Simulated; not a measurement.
LaAs: the change of energy less free atoms and pressure with volume per atom

Results calculated with an electronic-structure code, not measured. Periodic Kohn-Sham DFT of a crystal at fixed atoms; pressure and stress are positive in compression; the energy is the free energy less that of spherical unpolarised free atoms; site moments are those in the method's own spheres, positive along +z.

Cell of the first row (space group Fm-3m, No. 225):
```
CELL_PARAMETERS angstrom
0.00000 3.00050 3.00050
3.00050 0.00000 3.00050
3.00050 3.00050 0.00000
ATOMIC_POSITIONS crystal
La 0.00000 0.00000 0.00000
As 0.50000 0.50000 0.50000
```

Settings of every row: method all-electron LAPW; functional PBE; relativity scalar; k mesh 12x12x12; filling fermi-dirac; smearing width 0.05 eV; basis error target 1 meV/atom; nucleus gaussian.

Atom start moment: 0 on all atoms.

Limits: no spin-orbit coupling on heavy atoms.

| row | volume per atom (Å³) | energy less free atoms (eV/atom) | pressure (GPa) |
| --- | --- | --- | --- |
| 1 | 27.014 | -6.2647 | 7.539 |
| 2 | 28.148 | ? | ? |
| 3 | 28.723 | -6.3162 | 2.377 |
| 4 | 29.297 | -6.3222 | 0.955 |
| 5 | 30.446 | -6.3199 | -1.498 |

Question: what energy less free atoms and pressure should row 2 give?

Worked fit of energy less free atoms. Take u = (V_r/V)^(2/3) − 1 with V_r = 29.01 Å³ an atom, which is twice the finite (Eulerian) strain; such expansions in the strain, on which the Birch-Murnaghan equation of state is built, carry the rest volume and the bulk modulus. The shown rows have u = 0.04867, 0.00665, -0.00654, -0.0317. Least squares give energy less free atoms = −6.31983 + 0.4483 × u + 14.067 × u² eV/atom; a straight line predicts inner rows, each left out in turn, worse (root mean square 0.014 against 7e-05 eV/atom). All shown rows lie on it to the printed digit. Its lowest point lies at u = -0.0159, or V = 29.72 Å³ an atom, and the curvature there gives the bulk modulus at fixed shape and fractions, B = (4/9)(1 + u)² E″(u)/V = 65.3 GPa. The withheld row has u = 0.02031, so the fit gives −6.31983 + 0.4483 × (0.02031) + 14.067 × (0.02031)² = -6.3049 eV/atom.

The calculation gave -6.305 eV/atom. The fit lies 0.0001 eV/atom (0.17 % of the column's range) above it, one unit of the last digit.

Worked fit of pressure. Take u = (V_r/V)^(2/3) − 1 with V_r = 29.01 Å³ an atom, which is twice the finite (Eulerian) strain; such expansions in the strain, on which the Birch-Murnaghan equation of state is built, carry the rest volume and the bulk modulus. The shown rows have u = 0.04867, 0.00665, -0.00654, -0.0317. Least squares give pressure = 1.6482 + 107.841 × u + 271.07 × u² GPa; a straight line predicts inner rows, each left out in turn, worse (root mean square 0.28 against 0.00085 GPa). All shown rows lie on it to the printed digit. The pressure vanishes at u = -0.0159, or V = 29.72 Å³ an atom, and there the bulk modulus at fixed shape and fractions is B = −V dP/dV = (2/3)(1 + u) dP/du = 65.1 GPa. The withheld row has u = 0.02031, so the fit gives 1.6482 + 107.841 × (0.02031) + 271.07 × (0.02031)² = 3.950 GPa.

The calculation gave 3.946 GPa. The fit lies 0.004 GPa (0.044 % of the column's range) above it; its largest miss of a shown row is 0.000 GPa.

Run times: 5 timed runs behind this (inputs of 2 atoms) took 8.4 to 9.5 s of wall time each (median 8.8 s), on one thread (processor not recorded). The program was a development build.
